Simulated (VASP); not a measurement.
Runs of VASP 6.6.1 on BaO2. All rows change the cell; the cell of one of them follows. It takes space group Immm (No. 71, orthorhombic). The conventional cell has a = 3.835 Å, b = 3.873 Å, c = 6.924 Å, α = 90.00°, β = 90.00°, γ = 90.00°. Around Ba (site symmetry mmm) lie 10 O at 2.72 to 2.83 Å. Around O (site symmetry mm2) lie 1 O at 1.49 Å. 

```tsv
cell	further INCAR settings	gap on the mesh (eV)	pressure (GPa)	largest force (eV/Å)
strain +0.0100 x Voigt [1, 0, 0, 0, 0, 0], atoms carried along	ALGO = Fast; EDIFF = 1e-06; NBANDS = 18	2.19	1.2	(c)
strain +0.0400 x Voigt [1, 0, 0, 0, 0, 0], atoms carried along	ALGO = Fast; EDIFF = 1e-06; NBANDS = 18	2.10	-0.9	0.24
strain +0.0300 x Voigt [1, 0, 0, 0, 0, 0], atoms carried along	ALGO = Fast; EDIFF = 1e-06; NBANDS = 18	2.13	-0.2	(a)
strain -0.0300 x Voigt [1, 0, 0, 0, 0, 0], atoms carried along	ALGO = Fast; EDIFF = 1e-07; NBANDS = 18	2.22	4.5	(b)
```

Alike in all rows: task single point; level PBE; potentials or basis VASP PAW PBE potentials, release 64 (Ba_sv, O); no spin polarisation; k mesh 10 × 10 × 10; cutoff (eV) 520; smearing gaussian 0.05 eV.

Task: Estimate the missing entries.

Result: (a) 0.23; (b) 0.20; (c) 0.22.

Caveats: spin-orbit coupling is left out, which moves the levels of the heavy elements.

A k mesh can miss the band edges, and the runs leave out spin-orbit coupling on Ba.

Cost: 4 timed runs behind this (PBE single point; inputs of 3 atoms) took 2.8 to 3.4 min of wall time each, on one MPI rank of AMD EPYC 9R45 (Zen 5). Launch command: `mpirun -np 1 vasp_std > vasp.out`. The hosts were shared with other jobs, which can slow a run.
